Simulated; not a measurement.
## Two states of Mn2V2O7

```
Mn V O
1.0
     3.39312    4.40312    0.00000
     3.39312   -4.40312    0.00000
     1.17940    0.00000   -4.87506
Mn V O
2 2 7
Direct
  0.31100 0.68900 0.50000
  0.68900 0.31100 0.50000
  0.23900 0.23900 0.09700
  0.76100 0.76100 0.90300
  0.00000 0.00000 0.00000
  0.41000 0.41000 0.78100
  0.59000 0.59000 0.21900
  0.39200 0.07000 0.28600
  0.93000 0.60800 0.71400
  0.60800 0.93000 0.71400
  0.07000 0.39200 0.28600
```

Single point with PBE, with U_eff = 5.39 eV on V d (all-electron-ortho-atomic projectors). Cutoff 420 eV, PAW datasets, 4×4×4 Γ-centred k mesh, methfessel-paxton filling (width 0.0708 eV).

State A: Mn1 up, Mn2 down (collinear spin). State B: Mn1 up, Mn2 up, V3 up, V4 up (collinear spin).

Q: Compare the two self-consistent states.

A: State B is lower by 8.5 meV an atom at zero smearing.

```
state  free energy (meV/atom)  largest moment in a small sphere (μB)  net moment (μB/cell)  gap on mesh (eV)  pressure (GPa)  largest force (eV/Å)
    A                     8.5                                   4.04                  0.00              1.46            -0.4                  1.54
    B                     0.0                                   4.01                 10.00              0.63            -0.2                  1.62
```

Origin: a database entry at a rescaled volume. Caveats: atoms or cell far from equilibrium.

Time and hardware: of two timed runs behind this (inputs of 11 atoms), the shorter took 86 s of wall time and the longer 2.4 min, on 2 threads of Arm Neoverse V2. Launch command: `dft run input.yaml --threads 2 --pin off --max-ram 5120MiB --backend cpu --events-out ev --progress --plain --runs-dir out`. The hosts were shared, so the times are rough. The program was a development build.
